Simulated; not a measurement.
# NiO2 (P6_3/mmc): notebook

One crystal, NiO2, is run at these levels: PBE; tasks: single point.

Everything below comes from runs of the program. Logs are shortened: lines on timing, memory, paths and dates and some standing lists are left out, and cuts for length are marked.

### 1 The structure

Symmetry: P6_3/mmc, No. 194, hexagonal system. The conventional cell has a = 2.912 Å, b = 2.912 Å, c = 10.555 Å, α = 90.00°, β = 90.00°, γ = 120.00°. Ni (site symmetry -3m) has 6 O at 1.93 Å as nearest neighbours. O (site symmetry 3m) has 3 Ni at 1.93 Å as nearest neighbours.

The cell comes from a database or a generator and needn't be the stable form of this composition.

### 2 Single point, PBE, collinear spin, random start

Input file input.yaml:

```yaml
crystal:
  lattice:
    - [2.9121517351, 0.0, 0.0]
    - [-1.4560758676, 2.5219973823, 0.0]
    - [0.0, 0.0, 10.55527]
  atoms:
    - { symbol: Ni, position: [0.0, 0.0, 0.5], spin: 0.78 }
    - { symbol: Ni, position: [0.0, 0.0, 0.0], spin: 1.09 }
    - { symbol: O, position: [0.3333333333, 0.6666666667, 0.589079] }
    - { symbol: O, position: [0.3333333333, 0.6666666667, 0.910921] }
    - { symbol: O, position: [0.6666666667, 0.3333333333, 0.410921] }
    - { symbol: O, position: [0.6666666667, 0.3333333333, 0.089079] }
hamiltonian:
  xc: pbe
  pseudopotentials: { kind: paw }
magnetization:
  spin_polarized: true
kpoints:
  mp_grid: { grid: [10, 10, 3] }
scf:
  occupations: { method: fermi_dirac, width: 0.05 }
output:
  forces: true
  stress: true
  eigenvalues: true
```

Potentials or basis: built-in PAW.

Launch:

```console
> dft run input.yaml --threads 2 --pin off --max-ram 5632MiB --backend cpu --events-out ev --progress --plain --runs-dir out
```

The program printed:

```text
Warning: RAYON_NUM_THREADS=2 ignored (pool sized by the plan → 2); use --threads N
Engine: dft, aarch64-unknown-linux-gnu
Pseudopotentials: kind: paw
Pseudopotential: Ni, paw, valence charge 18, recommended cutoff 420 eV (normal), Ni.paw
Pseudopotential: O, paw, valence charge 6, recommended cutoff 420 eV (normal), O.paw
Functional definition: PBE
  parameter kappa = 0.804
  parameter beta = 0.06672455060314922
  exchange = pbe_x(kappa = kappa, mu = beta*pi^2/3)
  correlation = pbe_c(beta = beta)
Crystal: 6 atoms, lattice volume = 77.523 Å³
Basis set: ecut = 420 eV, 1523 PW (Γ), exchange–correlation on 40×40×144 points (8 copies of the dense FFT grid, shifted against one another)
Bands: 38, of which v1, the nominal top of the filled ones, is band 30 counted from 1 (29 counted from 0)
Symmetry: 12 space group operations
Space group: P-3m1 (ITA 164), of the structure as read, at distance tolerance 4.3e-5 Å
Magnetic group: BNS 164.85 (UNI 1315), of the structure as read, at distance tolerance 4.3e-5 Å
k-points: 36 of 300
Non-local potential: Ni, projectors of the file, l = 0: 3, l = 1: 2, l = 2: 3, l = 3: 1
Non-local potential: O, projectors of the file, l = 0: 2, l = 1: 2, l = 2: 1
PAW form: soft (Blöchl's): semilocal exchange-correlation on the pseudo side does not see the compensation charge
PAW one-centre angular grid: Ni, 590 points (default); XC on 64 Gauss nodes
PAW one-centre angular grid: O, 110 points (default); XC on 64 Gauss nodes
Initial density: superposition of atomic densities (chi_scale 0.1, normalization cell, long waves kept (reshape's long-wave potential 0.29 eV rms))
Starting moments: Σ|m| = 1.87 μB on 2 of 6 sites
Initial wavefunctions: pseudopotential atomic-orbital guess
Functional: x = pbe(κ = 0.804, μ = 0.2195149727645171), c = pbe(β = 0.06672455060314922)
SCF iter   1: F=—  HF=-13942.581547 eV  |F-HF|=—  |Δ(HF+E_count)|=         —  Δρ=1.58e-1 (↑5.39e-2 ↓1.58e-1)  dr2=2.40e1  dr2_m=3.20e0  M=0.000 μB ∫|m|=0.229 μB  β_m=0.30  ethr=3.10e-3  ⟨swp⟩=6.7  Hψ=10612  notcnv=0
Mixer restart at iter 1: flushing history
preconditioner: auto → Resta (q_TF=auto, 2.614 Å⁻¹)  ε∞=6.7  [insulator: Δε(μ)=0.740 eV  Ē_g=11.763 eV  σ=0.050 eV  W_gap=1.00  n_scr=26 (ndim 8)  ℏωp=28.0 eV  f_vac=0.257  D(μ)=0.00/eV (n_scr^D=0)  ε∞_Penn≈6.7]
spin=Collinear: Resta preconditioning applied to the charge; magnetization (m = ρ↑ − ρ↓) channel mixes plain (no charge-response kernel on spin).
SCF iter   2: F=—  HF=-13943.812284 eV  |F-HF|=—  |Δ(HF+E_count)|=    1.23e0  Δρ=6.63e-2 (↑6.63e-2 ↓5.32e-2)  dr2=1.22e0  dr2_m=1.64e0  M=0.000 μB ∫|m|=0.187 μB  β_m=0.33  ethr=3.10e-3  ⟨swp⟩=4.0  Hψ=6805  notcnv=0  defer=70
SCF iter   3: F=—  HF=-13943.333915 eV  |F-HF|=—  |Δ(HF+E_count)|=   4.78e-1  Δρ=4.67e-2 (↑3.36e-2 ↓4.67e-2)  dr2=1.24e0  dr2_m=7.89e-1  M=0.000 μB ∫|m|=0.156 μB  β_m=0.58  ethr=2.03e-3  ⟨swp⟩=2.6  Hψ=4945  notcnv=0  defer=56
SCF iter   4: F=—  HF=-13943.321100 eV  |F-HF|=—  |Δ(HF+E_count)|=   1.28e-2  Δρ=7.42e-3 (↑7.42e-3 ↓5.75e-3)  dr2=1.17e-1  dr2_m=8.90e-4  M=-0.000 μB ∫|m|=0.042 μB  β_m=0.79  ethr=2.03e-3  ⟨swp⟩=2.9  Hψ=4687  notcnv=0  defer=62
SCF iter   5: F=—  HF=-13943.327281 eV  |F-HF|=—  |Δ(HF+E_count)|=   6.18e-3  Δρ=2.70e-3 (↑2.66e-3 ↓2.70e-3)  dr2=2.25e-2  dr2_m=2.03e-5  M=-0.000 μB ∫|m|=0.006 μB  β_m=0.82  ethr=1.95e-4  ⟨swp⟩=3.1  Hψ=5011  notcnv=0  defer=67
SCF iter   6: F=—  HF=-13943.330243 eV  |F-HF|=—  |Δ(HF+E_count)|=   2.96e-3  Δρ=1.61e-3 (↑1.61e-3 ↓1.57e-3)  dr2=6.25e-3  dr2_m=6.69e-6  M=-0.000 μB ∫|m|=0.001 μB  β_m=0.83  ethr=3.75e-5  ⟨swp⟩=2.0  Hψ=4487  notcnv=0  defer=67
SCF iter   7: F=—  HF=-13943.331927 eV  |F-HF|=—  |Δ(HF+E_count)|=   1.68e-3  Δρ=2.02e-3 (↑2.02e-3 ↓1.96e-3)  dr2=8.82e-3  dr2_m=2.43e-6  M=-0.000 μB ∫|m|=0.001 μB  β_m=0.68  ethr=1.04e-5  ⟨swp⟩=2.0  Hψ=5252  notcnv=0  defer=67
SCF iter   8: F=—  HF=-13943.331906 eV  |F-HF|=—  |Δ(HF+E_count)|=   2.16e-5  Δρ=1.16e-3 (↑1.16e-3 ↓1.14e-3)  dr2=2.99e-3  dr2_m=1.04e-7  M=-0.000 μB ∫|m|=0.000 μB  β_m=0.66  ethr=1.04e-5  ⟨swp⟩=2.1  Hψ=3742  notcnv=0  defer=67
SCF iter   9: F=—  HF=-13943.331619 eV  |F-HF|=—  |Δ(HF+E_count)|=   2.86e-4  Δρ=1.92e-4 (↑1.92e-4 ↓1.64e-4)  dr2=8.63e-5  dr2_m=5.24e-7  M=0.000 μB ∫|m|=0.001 μB  β_m=0.83  ethr=4.98e-6  ⟨swp⟩=2.0  Hψ=3780  notcnv=0  defer=67
SCF iter  10: F=—  HF=-13943.331864 eV  |F-HF|=—  |Δ(HF+E_count)|=   2.44e-4  Δρ=5.06e-5 (↑3.49e-5 ↓5.06e-5)  dr2=5.49e-6  dr2_m=1.46e-7  M=0.000 μB ∫|m|=0.000 μB  β_m=0.92  ethr=1.44e-7  ⟨swp⟩=2.0  Hψ=4024  notcnv=0  defer=67
SCF iter  11: F=—  HF=-13943.331869 eV  |F-HF|=—  |Δ(HF+E_count)|=   5.23e-6  Δρ=3.11e-5 (↑3.11e-5 ↓2.48e-5)  dr2=1.93e-6  dr2_m=8.76e-9  M=0.000 μB ∫|m|=0.000 μB  β_m=0.92  ethr=9.15e-9  ⟨swp⟩=2.0  Hψ=4034  notcnv=0  defer=67
SCF iter  12: F=—  HF=-13943.331869 eV  |F-HF|=—  |Δ(HF+E_count)|=   7.23e-8  Δρ=6.65e-6 (↑6.65e-6 ↓4.70e-6)  dr2=7.99e-8  dr2_m=9.37e-10  M=0.000 μB ∫|m|=0.000 μB  β_m=0.95  ethr=3.22e-9  ⟨swp⟩=1.9  Hψ=3760  notcnv=0  defer=67
SCF iter  13: F=—  HF=-13943.331869 eV  |F-HF|=—  |Δ(HF+E_count)|=   9.71e-9  Δρ=1.16e-6 (↑1.06e-6 ↓1.16e-6)  dr2=3.04e-9  dr2_m=9.21e-12  M=0.000 μB ∫|m|=0.000 μB  β_m=0.97  ethr=1.33e-10  ⟨swp⟩=2.2  Hψ=4170  notcnv=0  defer=67
SCF iter  14: F=-13943.331869 eV  HF=-13943.331869 eV  |F-HF|=2.76e-10  |Δ(HF+E_count)|=   1.17e-9  Δρ=5.26e-7 (↑4.93e-7 ↓5.26e-7)  dr2=6.29e-10  dr2_m=5.86e-13  M=0.000 μB ∫|m|=0.000 μB  ethr=5.07e-12  ⟨swp⟩=4.9  Hψ=8395  notcnv=0
SCF 1 converged in 14 iterations: F = -13943.331869 eV  dr2 = 6.29e-10
WARN: the starting moments were not kept: the SCF closed with an absolute magnetisation of 1.8e-6 μB, where they sum to 1.87 μB in size (2 sites). That is at most 0.1 of that sum. Measured as dr2_m measures the in/out step, that magnetisation stands 1.4e-12 eV from none, at or under the dr2_threshold of 1.0e-7 eV: it is no larger than a step whose dr2_m would equal this threshold. The system may hold no moment; this SCF shows only that its start led to no more than that. To try another start: raise the starting moments (crystal.atoms[].spin, magnetization.per_species, magnetization.initial_magnetization, or on a non-collinear deck that types none of these the spinor_matrix: blocks that start its atoms; where the total moment is fixed, keep their sum and leave initial_magnetization as it is; typed ones take the place of any that the run laid by itself, positive ones on a crystal's lanthanoids without a Hubbard term where scf.initial_density.shell_occupations: [] is typed) or, if the notice of its spin-set hold's release reads "site moments contracting" or "site moments show no strong build", lengthen the hold (scf.mixing.spin_hold: { on: { confirm: 4 } }). Each may lead to a state that holds a moment. A second SCF, from the converged charge density, with the starting moments and any scf.initial_density.shell_occupations laid on it anew, would have followed, and was not run: the deck does not ask for one (magnetization.retry_lost_moments is false, the default). To let it run, set magnetization.retry_lost_moments: true and run the deck again, where that key's refused combinations let it; where memory then withholds it, that run's warning says so.
SCF converged after 14 iterations
Magnetization: 0.0000 μB (30.0000 up, 30.0000 down)
Absolute magnetization: 0.0000 μB (∫|ρ↑−ρ↓|, with the PAW one-centre terms)
Spin contamination: 0.0000 ħ² per cell (⟨S²⟩ above its minimum at these occupations)
Per-site moments (μB) at R_I (Å): [(-3.1452590506068474e-7, 0.7946329827693107), (-4.487012374035147e-7, 0.7946329827693105), (1.7454329762740394e-7, 0.7946329827693107), (2.5499580657171513e-7, 0.7946329827693105), (1.745432976471643e-7, 0.7946329827693107), (2.549958065576916e-7, 0.7946329827693106)]
Free energy (F): -13943.331869 eV
Harris-Foulkes:  -13943.331869 eV  (|F-HF|=2.76e-10)
Internal energy: -13943.331859 eV  (E = F + TS)
E sigma→0 (E₀):  -13943.331864 eV
Entropy (-TS):   -0.000010 eV (-0.002 meV/atom)
Fermi energy:    4.807028 eV
--- Per-component energies (eV) ---
  E_band       = -1164.052082
  E_kinetic    = 1238.097805
  E_local      = -14058.092983  (includes V_loc(G=0)·N_el)
  E_nonlocal   = 1445.541926
  E_hartree    = 5975.974898
  E_xc         = -458.884675
  E_vxc        = -587.403427  (∫ρ·V_xc dr)
  E_paw        = -3869.562008  (= ΣΔE_a)
  E_vpaw       = -1154.156660  (= ΣTr[D̂ρ^β])
  E_aug_tail   = 0.010117  (compensation charges beyond the density's cutoff)
  E_ewald      = -4216.416939
  E_smearing   = -0.000010  (= −TS)
  E_closure    = -0.000000  (closes the sum)
  Σ components = -13943.331869   (vs F -13943.331869, Δ=0.00e0)
--- Forces (eV/Å), atoms counted from 1 ---
  atom   1  Ni     0.00000000     0.00000000     0.00000000
  atom   2  Ni    -0.00000000    -0.00000000     0.00000000
  atom   3  O     -0.00000000    -0.00000000    -0.59775165
  atom   4  O      0.00000000     0.00000000     0.59775977
  atom   5  O      0.00000000     0.00000000     0.59775165
  atom   6  O     -0.00000000    -0.00000000    -0.59775977
  max |Σ_I F_I| component: 2.22e-16 eV/Å
--- Stress (GPa, compression-positive) ---
      -12.415568      -0.000000      -0.000000
       -0.000000     -12.415568      -0.000000
       -0.000000      -0.000000      -4.398823
  P = ⅓ Tr σ = -9.7433 GPa (-97.433 kbar)
--- Band table (eV; the first three rows and the last of 72) ---
  k-point 0 ↑: bands = ["-99.6189", "-99.6189", "-60.0691", "-60.0691", "-60.0691", "-60.0691", "-59.7365", "-59.7365", "-14.5509", "-14.5266", "-12.4868", "-12.4432", "-0.6510", "-0.6510", "-0.6476", "-0.6476", "-0.5657", "-0.3019", "2.4929", "2.4929", "2.4934", "2.4934", "2.9391", "3.3285", "3.3285", "3.3439", "3.3439", "3.5048", "4.1013", "4.2373", "6.3885", "6.3885", "6.4007", "6.4007", "11.1443", "12.9099", "12.9862", "14.8756"]
  k-point 1 ↑: bands = ["-99.6189", "-99.6189", "-60.0691", "-60.0691", "-60.0691", "-60.0691", "-59.7365", "-59.7365", "-14.5449", "-14.5328", "-12.4758", "-12.4540", "-0.6501", "-0.6501", "-0.6485", "-0.6485", "-0.5044", "-0.3730", "2.4931", "2.4931", "2.4933", "2.4933", "3.0715", "3.3329", "3.3329", "3.3400", "3.3400", "3.3493", "4.1527", "4.2155", "6.3916", "6.3916", "6.3976", "6.3976", "11.3917", "12.0532", "13.8667", "14.5882"]
  k-point 2 ↑: bands = ["-99.6187", "-99.6187", "-60.0720", "-60.0720", "-60.0698", "-60.0698", "-59.7361", "-59.7361", "-14.4418", "-14.4178", "-12.4943", "-12.4528", "-0.7150", "-0.6881", "-0.5772", "-0.5733", "-0.4491", "-0.1963", "2.0982", "2.1124", "2.2480", "2.2517", "3.1055", "3.1829", "3.2331", "3.4893", "3.5017", "3.6807", "4.1596", "4.3090", "6.0922", "6.1253", "6.3262", "6.3392", "11.5592", "13.2118", "13.3250", "15.2921"]
  k-point 35 ↓: bands = ["-99.6162", "-99.6162", "-60.0929", "-60.0929", "-60.0872", "-60.0872", "-59.7318", "-59.7318", "-12.9146", "-12.9045", "-12.7676", "-12.7572", "-0.7539", "-0.7350", "-0.6286", "-0.6051", "-0.1059", "-0.0877", "1.1642", "1.1996", "1.3121", "1.3634", "2.0331", "2.0712", "2.7771", "2.7795", "3.4578", "3.4946", "3.7428", "3.7802", "5.6778", "5.6834", "5.7427", "5.7486", "17.0433", "17.1099", "17.7870", "17.8264"]
```

It took 10 s on 2 threads of Arm Neoverse V2, shared host; peak memory 0.47 GiB.

What came out:

| Item | Value |
| --- | --- |
| Free energy | -13943.3319 eV |
| Pressure | -9.7 GPa |
| Largest force | 0.598 eV/Å |
| Band gap on the k mesh | 0.97 eV, indirect (least direct gap 1.27 eV) |
| Net moment | 0.00 μB per cell |
| Absolute moment | 0.00 μB per cell |

Forces in eV/Å, atoms in the order of the input:
```
Ni   0.000  0.000  0.000
Ni   0.000  0.000  0.000
O    0.000  0.000 -0.598
O    0.000  0.000  0.598
O    0.000  0.000  0.598
O    0.000  0.000 -0.598
```

Stress tensor (GPa, compression positive):
```
-12.42   0.00   0.00
  0.00 -12.42   0.00
  0.00   0.00  -4.40
```

Caveat: odd divisions of the mesh miss points on the zone boundary, where band edges often lie, so the gap on the mesh can be too wide; the pressure holds a Pulay correction of +0.7 GPa for the finite cutoff; the starting moments weren't kept. PBE gaps usually lie below the measured ones, often by a third to a half.

### 3 Single point, PBE, non-collinear spin, random start

input.yaml, as its differences from that of step 2:

```diff
@@ -6,4 +6,4 @@
   atoms:
-    - { symbol: Ni, position: [0.0, 0.0, 0.5], spin: 0.78 }
-    - { symbol: Ni, position: [0.0, 0.0, 0.0], spin: 1.09 }
+    - { symbol: Ni, position: [0.0, 0.0, 0.5], spin: 0.78, spin_axis: [-0.403, -0.279, 0.607] }
+    - { symbol: Ni, position: [0.0, 0.0, 0.0], spin: 1.09, spin_axis: [-0.384, -0.991, 0.244] }
     - { symbol: O, position: [0.3333333333, 0.6666666667, 0.589079] }
@@ -16,5 +16,6 @@
 magnetization:
-  spin_polarized: true
+  noncollinear: true
+  spin_orbit: false
 kpoints:
-  mp_grid: { grid: [10, 10, 3] }
+  mp_grid: { grid: [8, 8, 2] }
 scf:
```

Potentials or basis: built-in PAW.

Launch:

```console
> dft run input.yaml --threads 2 --pin off --max-ram 5632MiB --backend cpu --events-out ev --progress --plain --runs-dir out
```

The program printed:

```text
Warning: RAYON_NUM_THREADS=2 ignored (pool sized by the plan → 2); use --threads N
[... 2 set-up lines as earlier in the session ...]
[... 93 lines left out ...]
  k-point 1: bands = ["-99.6192", "-99.6192", "-99.6189", "-99.6189", "-60.0693", "-60.0693", "-60.0693", "-60.0693", "-60.0691", "-60.0691", "-60.0691", "-60.0691", "-59.7368", "-59.7368", "-59.7366", "-59.7366", "-14.5389", "-14.5389", "-14.5387", "-14.5387", "-12.4649", "-12.4649", "-12.4647", "-12.4646", "-0.6494", "-0.6494", "-0.6494", "-0.6494", "-0.6492", "-0.6492", "-0.6492", "-0.6492", "-0.4405", "-0.4405", "-0.4403", "-0.4403", "2.4930", "2.4930", "2.4930", "2.4930", "2.4932", "2.4932", "2.4932", "2.4932", "3.2070", "3.2070", "3.2072", "3.2072", "3.3366", "3.3366", "3.3366", "3.3366", "3.3368", "3.3368", "3.3368", "3.3368", "4.1881", "4.1881", "4.1883", "4.1883", "6.3945", "6.3945", "6.3945", "6.3945", "6.3948", "6.3948", "6.3948", "6.3948", "11.6809", "11.6809", "11.6811", "11.6811"]
  k-point 2: bands = ["-99.6188", "-99.6188", "-99.6186", "-99.6186", "-60.0738", "-60.0738", "-60.0735", "-60.0735", "-60.0704", "-60.0704", "-60.0702", "-60.0702", "-59.7362", "-59.7362", "-59.7360", "-59.7360", "-14.3821", "-14.3821", "-14.3582", "-14.3582", "-12.4987", "-12.4987", "-12.4583", "-12.4583", "-0.7426", "-0.7426", "-0.7053", "-0.7053", "-0.5373", "-0.5373", "-0.5332", "-0.5332", "-0.3868", "-0.3868", "-0.1410", "-0.1410", "1.8948", "1.8948", "1.9140", "1.9140", "2.1488", "2.1488", "2.1534", "2.1534", "3.0937", "3.0937", "3.1398", "3.1398", "3.3042", "3.3042", "3.5386", "3.5386", "3.5504", "3.5504", "3.7573", "3.7573", "4.1622", "4.1622", "4.3135", "4.3135", "5.9460", "5.9460", "5.9925", "5.9925", "6.2982", "6.2982", "6.3115", "6.3115", "11.7741", "11.7741", "13.3251", "13.3251"]
  k-point 19: bands = ["-99.6165", "-99.6165", "-99.6162", "-99.6162", "-60.0943", "-60.0943", "-60.0940", "-60.0940", "-60.0862", "-60.0862", "-60.0859", "-60.0859", "-59.7322", "-59.7322", "-59.7319", "-59.7319", "-12.8919", "-12.8919", "-12.8917", "-12.8917", "-12.7848", "-12.7848", "-12.7846", "-12.7846", "-0.9214", "-0.9214", "-0.9211", "-0.9211", "-0.5561", "-0.5561", "-0.5558", "-0.5558", "0.0885", "0.0885", "0.0887", "0.0887", "1.1413", "1.1413", "1.1415", "1.1415", "1.3089", "1.3089", "1.3091", "1.3091", "2.0882", "2.0882", "2.0884", "2.0884", "2.7816", "2.7816", "2.7818", "2.7818", "3.4528", "3.4528", "3.4530", "3.4530", "3.7393", "3.7393", "3.7395", "3.7395", "5.6990", "5.6990", "5.6992", "5.6992", "5.7693", "5.7693", "5.7695", "5.7695", "17.1769", "17.1769", "17.1769", "17.1769"]
```

It took 30 s on 2 threads of Arm Neoverse V2, shared host; peak memory 0.54 GiB.

Results:

```
Free energy            : -13943.3315 eV
Pressure               : -9.7 GPa
Largest force          : 0.598 eV/Å
Band gap on the k mesh : 0.98 eV, indirect (least direct gap 1.19 eV)
Net moment             : 0.00 μB per cell
Absolute moment        : 0.00 μB per cell
```

Forces on the atoms (eV/Å):
```
Ni   0.000  0.000  0.000
Ni   0.000  0.000  0.000
O    0.000  0.000 -0.598
O    0.000  0.000  0.598
O    0.000  0.000  0.598
O    0.000  0.000 -0.598
```

Levels at points of the mesh, in eV from the valence-band top:
```tsv
k point	band 57	band 58	band 59	band 60	band 61	band 62	band 63	band 64
(0.00, 0.00, 0.00)	-0.21	-0.21	-0.08	-0.08	2.08	2.08	2.08	2.08
(0.00, 0.00, -0.50)	-0.13	-0.13	-0.13	-0.13	2.08	2.08	2.08	2.08
(0.00, -0.50, 0.00)	-0.95	-0.95	-0.92	-0.92	1.32	1.32	1.49	1.49
(0.00, -0.50, -0.50)	-0.93	-0.93	-0.93	-0.93	1.41	1.41	1.41	1.41
```

Moments on the atoms (μB; x, y, z):
```
Ni  0.00 0.00 0.00
Ni  0.00 0.00 0.00
O   0.00 0.00 0.00
O   0.00 0.00 0.00
O   0.00 0.00 0.00
O   0.00 0.00 0.00
```

Caveat: the pressure holds a Pulay correction of +0.7 GPa for the finite cutoff; the starting moments weren't kept.
